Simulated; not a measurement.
Wanted: the native input for a run.

- Task: relaxation of cell and atoms
- Functional: RPBE
- Dispersion: D4
- Potentials or basis: built-in PAW
- Cutoff: 420 eV (not typed: the program's choice for these potentials)
- k mesh: 8 × 8 × 5
- Occupations: fermi-dirac, width 0.05 eV
- Spin: no spin polarisation

Crystal: Te2Pd (Merenskyite).

```
Te Pd
1.0
     4.03650    0.00000    0.00000
    -2.01825    3.49571    0.00000
     0.00000    0.00000    5.12620
Te Pd
2 1
Direct
  0.66667 0.33333 0.75000
  0.33333 0.66667 0.25000
  0.00000 0.00000 0.00000
```

The input as run:

input.yaml

```yaml
crystal:
  lattice:
    - [4.0365, 0.0, 0.0]
    - [-2.01825, 3.4957115424, 0.0]
    - [0.0, 0.0, 5.1262]
  atoms:
    - { symbol: Te, position: [0.6666666667, 0.3333333333, 0.75] }
    - { symbol: Te, position: [0.3333333333, 0.6666666667, 0.25] }
    - { symbol: Pd, position: [0.0, 0.0, 0.0] }
hamiltonian:
  xc: rpbe
  pseudopotentials: { kind: paw }
  dispersion: d4
kpoints:
  mp_grid: { grid: [8, 8, 5] }
scf:
  occupations: { method: fermi_dirac, width: 0.05 }
output:
  forces: true
  stress: true
relax:
  f_tol: 0.01
  max_steps: 40
  cell: { stress_tol: 0.05 }
```

Potentials or basis: built-in PAW.

Run with:

```bash
$ dft run input.yaml --threads 2 --pin off --max-ram 5120MiB --backend cpu --events-out ev --progress --plain --runs-dir out
```

Results of the run:

The relaxed volume is 23.45 Å³/atom. The relaxed cell is a = 4.026 Å, b = 4.026 Å, c = 5.012 Å, α = 90.00°, β = 90.00°, γ = 120.00°. The space group after relaxing (to 0.05 Å) is P-3m1 (No. 164) and the energy gained by relaxing is 44.8 meV/atom. The ionic steps are 6. The pressure after relaxing is 0.0 GPa.

Caveat: the plane-wave basis is chosen anew once the cell has moved, so the energies of steps on either side of that aren't comparable; the PAW data sets come from PBE, with cores solved anew for the run's functional, which leaves a small shift of forces and pressure.

Wall time 12 s on 2 threads of Arm Neoverse V1, with other jobs on the host, peak memory 0.39 GiB.
